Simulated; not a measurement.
**SiC with a C vacancy: do the settings matter for the field gradients?**

Cell: a supercell of SiC (wurtzite type, P6_3mc) built from an entry of the Crystallography Open Database (COD), with the ions relaxed around the defect (PBE).

```
CELL_PARAMETERS angstrom
6.15200 0.00000 0.00000
-4.61400 7.99168 0.00000
0.00000 0.00000 10.09600
ATOMIC_POSITIONS crystal
Si 0.18701 0.24842 0.00909
Si 0.16363 0.21755 0.50355
Si 0.17134 0.56222 0.00083
Si 0.16423 0.54919 0.49649
Si 0.17107 0.89660 0.00480
Si 0.16438 0.88375 0.50398
Si 0.67085 0.22697 0.00552
Si 0.66413 0.21875 0.50579
Si 0.67148 0.56102 0.00087
Si 0.66032 0.54973 0.49656
Si 0.67436 0.89594 0.00426
Si 0.66250 0.88468 0.50439
Si 0.32825 0.11288 0.26054
Si 0.33408 0.11391 0.75584
Si 0.29904 0.40137 0.22997
Si 0.33692 0.44897 0.74754
Si 0.33462 0.77523 0.25181
Si 0.33437 0.77891 0.75299
Si 0.84389 0.11563 0.26105
Si 0.83774 0.11407 0.75587
Si 0.83153 0.44234 0.24960
Si 0.83523 0.44646 0.75089
Si 0.82673 0.77248 0.25182
Si 0.83403 0.77799 0.75271
C 0.16844 0.22403 0.69142
C 0.16530 0.55078 0.18741
C 0.16716 0.55710 0.68566
C 0.16432 0.88781 0.19239
C 0.16738 0.88985 0.69218
C 0.66504 0.22036 0.19253
C 0.66799 0.22349 0.69356
C 0.65837 0.54898 0.18761
C 0.66868 0.55662 0.68559
C 0.67131 0.89144 0.19165
C 0.66811 0.88982 0.69257
C 0.33242 0.10501 0.44737
C 0.33685 0.12007 0.94495
C 0.32531 0.43337 0.43214
C 0.34546 0.46063 0.93014
C 0.33109 0.77315 0.43971
C 0.33900 0.78618 0.94108
C 0.82606 0.10562 0.44764
C 0.84401 0.11962 0.94493
C 0.82983 0.43976 0.43810
C 0.83766 0.44946 0.93829
C 0.83009 0.77435 0.44006
C 0.83951 0.78389 0.94062
```

Atoms are numbered from 1 in the order listed; like atoms form one site, named after its first atom.

Reference run. Method: Kohn–Sham DFT, PBE, plane waves and PAW, scalar-relativistic, collinear spin, 420 eV cutoff, Γ-centred 4×3×2 k-points, Fermi–Dirac smearing 0.01 eV, cell charge -1. Start moments as typed (μB): 0.5 0 0 0 0 0 0 0 0 0 0 0 0.5 0 0.5 0 0 0 0.5 0 0 0 0 0 0 0 0 0 0 0 0 0 0 0 0 0 0 0 0 0 0 0 0 0 0 0 0 by atom.

**Question.** The input is changed as follows: `total_charge`: -1 → -2; `kpoints.mp_grid.shift`: not typed → [0.5, 0.5, 0.5]; `scf.occupations.method`: fermi_dirac → cold; `scf.occupations.width`: 0.01 → 0.2. What happens to V_zz (10²¹ V/m²) and η?

**Answer.** 

```
site  atom  V_zz reference  η reference  V_zz changed  η changed
 Si1     1            2.40         0.93         -3.37       0.76
 Si4     4            0.96         0.16          1.17       0.27
Si10    10            0.93         0.18          1.17       0.30
Si13    13            1.39         0.43         -1.24       0.78
Si14    14           -0.51         0.15         -0.49       0.81
Si15    15            2.37         0.12          0.88       0.88
Si17    17            0.22         0.87         -0.35       0.88
Si19    19            1.62         0.31          1.45       0.94
Si20    20           -0.54         0.18         -0.51       0.84
 C28    28            0.57         0.32         -0.33       0.90
 C30    30            1.13         0.79         -0.83       0.74
 C34    34            0.60         0.64         -0.38       0.46
```

The largest change of V_zz along a kept axis is on Si15, from 2.37 to 0.88. In per cent, |V_zz| changes by -63 on Si (all sites that start above 2, bar those whose gradient vanishes or changes sign or whose main axis turns by over 40°). Where |V_zz| stays above 0.1 and the axes keep their order, η moves most on Si15, from 0.12 to 0.88. On Si4, Si10, Si14 V_xx and V_yy change places (or their axes turn by over 50°), so the two values of η hide a larger change. On Si1, Si13, C30, C34, C28, Si17, C40, C46 and 3 more sites (not all in the table) the largest principal value lies along another axis in the second run, so the two V_zz can't be compared directly. The table leaves out 35 of the 47 sites, with |V_zz| up to 1.20; their tensors move by 0.47 at most along any direction. The statements above cover all sites. The changed cell holds a charge of -2 on a uniform background, so it isn't the same centre. At these positions, which the reference run relaxed to, the changed run has forces up to 1.0 eV/Å, so its atoms aren't at their own equilibrium. The absolute magnetisation of the cell goes from 0.5 to 0.0 μB. New warnings: seeded moment not kept, stability check not made. In the changed run the smearing of 0.20 eV is wide against a gap of 0.0 eV, so its values aren't converged ones.

On the reference run: The defect repeats with the cell of 47 atoms, so it feels its images: sites between two images don't show the values beside a lone defect, and zeros or small values of η there can come from the images' arrangement. C and Si carry a gradient in the pure host already, so the values there aren't the defect's effect alone. The centre was started off its lattice site, so that it could distort. A uniform background compensates the cell's charge. The defect cell has no gap above 0.1 eV on its mesh, so the values can hang on the smearing and the k-mesh.

Cost: of two timed runs behind this (inputs of 47 atoms), the shorter needed 2.4 min of wall time and the longer 7.5 min, on 4 threads of Arm Neoverse V2. Launch command: `dft run input.yaml --threads 4 --pin off --max-ram 10240MiB --backend cpu --events-out ev --progress --plain --runs-dir out`. The machines were shared with other jobs. The program was a development build.
